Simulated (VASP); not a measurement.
**SiGe: equation of state with PBE**

SiGe:

```
Ge Si
1.0
     0.00000    2.77146    2.77146
     2.77146    0.00000    2.77146
     2.77146    2.77146    0.00000
Ge Si
1 1
Direct
  0.25000 0.25000 0.25000
  0.00000 0.00000 0.00000
```

The cell comes from a database or a generator and needn't be the stable form of this composition.

| Item | Value |
| --- | --- |
| Program | VASP 6.6.1 |
| Task | equation of state |
| Functional | PBE |
| Potentials or basis | VASP PAW PBE potentials, release 64 (Ge_d, Si) |
| Cutoff | 520 eV |
| k mesh | 8 × 8 × 8 |
| Occupations | fermi-dirac, width 0.05 eV |
| Spin | no spin polarisation |
| Further INCAR settings | ALGO = Normal; EDIFF = 1e-07; NBANDS = 16 |

* Equilibrium volume: 21.92 Å³/atom
* Bulk modulus: 74 GPa
* Pressure derivative of the bulk modulus: 4.5

Energy against volume, from the lowest point:
```tsv
volume (Å³/atom)	energy (meV/atom)
20.010	45.17
20.436	26.07
20.862	12.55
21.288	4.03
21.713	0.00
22.139	0.02
22.565	3.67
```

All runs of the series together: 83 s on 1 thread of AMD EPYC 9R45 (Zen 5), with other jobs on the host.
